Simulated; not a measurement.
SnSb (Stistaite):

```xyz
2
Lattice="2.1534 1.2433 3.5737 -2.1534 1.2433 3.5737 0.0000 -2.4865 3.5737" Properties=species:S:1:pos:R:3 pbc="T T T"
Sb    0.0000    0.0000    5.3606
Sn    0.0000    0.0000    0.0000
```

```yaml
Program: an electronic-structure code
Task: single point
Functional: PBE
Potentials_or_basis: all-electron LAPW, scalar-relativistic
Cutoff: 203 eV (chosen from the basis error)
Basis_error_allowed: 0.001 eV/atom
k_mesh: 8 × 8 × 8
Occupations: fermi-dirac, width 0.05 eV
Spin: no spin polarisation
```

On this cell: pressure 1.8 GPa; largest force under 0.003 eV/Å; band gap on the k mesh none (metal or under the smearing width).

The same run follows on a disturbed copy (atoms moved at random, drawn with an rms of 0.05 Å):

```
CELL_PARAMETERS angstrom
2.15341 1.24327 3.57375
-2.15341 1.24327 3.57375
0.00000 -2.48655 3.57375
ATOMIC_POSITIONS crystal
Sb 0.50380 0.50316 0.50482
Sn 0.00639 0.99279 0.00745
```

Task: What changes?

Result: The energy (extrapolated to zero smearing) moves by +0.7 meV/atom; pressure 1.8 GPa; largest force 0.077 eV/Å; band gap on the k mesh none (metal or under the smearing width).

Forces in eV/Å, atoms in the order of the input:
```
Sb   0.058 -0.034 -0.037
Sn  -0.058  0.034  0.037
```

Stress tensor (GPa, compression positive):
```
 2.05  0.01 -0.01
 0.01  2.06  0.01
-0.01  0.01  1.26
```

Run times: of two timed runs behind this (PBE single point; inputs of 2 atoms), the shorter took 20 s of wall time and the longer 1.9 min, on one thread of Arm Neoverse V2. Launch command: `dft run input.yaml --threads 1 --pin off --max-ram 2560MiB --backend cpu --events-out ev --progress --plain --runs-dir out`. The hosts were shared, and the program was a development build.
